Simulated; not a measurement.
A run of the program is set up as follows.

File input.yaml:

```yaml
crystal:
  lattice:
    - [0.0, 3.08, 3.08]
    - [3.08, 0.0, 3.08]
    - [3.08, 3.08, 0.0]
  atoms:
    - { symbol: Te, position: [0.5, 0.5, 0.5] }
    - { symbol: In, position: [0.0, 0.0, 0.0] }
hamiltonian:
  xc: revpbe
  pseudopotentials: { kind: paw }
kpoints:
  mp_grid: { grid: [8, 8, 8] }
  band_path:
    path:
      - [[0.0, 0.0, 0.0], [0.5, 0.0, 0.5], [0.5, 0.25, 0.75], [0.375, 0.375, 0.75], [0.0, 0.0, 0.0], [0.5, 0.5, 0.5], [0.625, 0.25, 0.625], [0.5, 0.25, 0.75], [0.5, 0.5, 0.5], [0.375, 0.375, 0.75]]
      - [[0.625, 0.25, 0.625], [0.5, 0.0, 0.5]]
    npoints: 14
scf:
  occupations: { method: fermi_dirac, width: 0.05 }
  n_extra_bands: 6
output:
  forces: true
  stress: true
  eigenvalues: true
  fatbands: false
```

Potentials or basis: built-in PAW.

Run with:

```sh
$ dft run input.yaml --threads 2 --pin off --max-ram 5632MiB --backend cpu --events-out ev --progress --plain --runs-dir out
```

(1) Predict the pressure.

(2) What does it give for the band gap on the k mesh?

Answers

(1) 4.2 GPa.

(2) none (metal or under the smearing width).

Caveat: spin-orbit coupling is left out, which moves the levels of the heavy elements; the PAW data sets come from PBE, with cores solved anew for the run's functional, which leaves a small shift of forces and pressure.

Time and hardware: the revPBE band structure behind this (2 atoms in its input) needed 1.6 s on 2 threads of Intel Xeon 6975P-C (Granite Rapids), with a peak memory of 0.41 GiB. The host was shared, and the program was a development build.
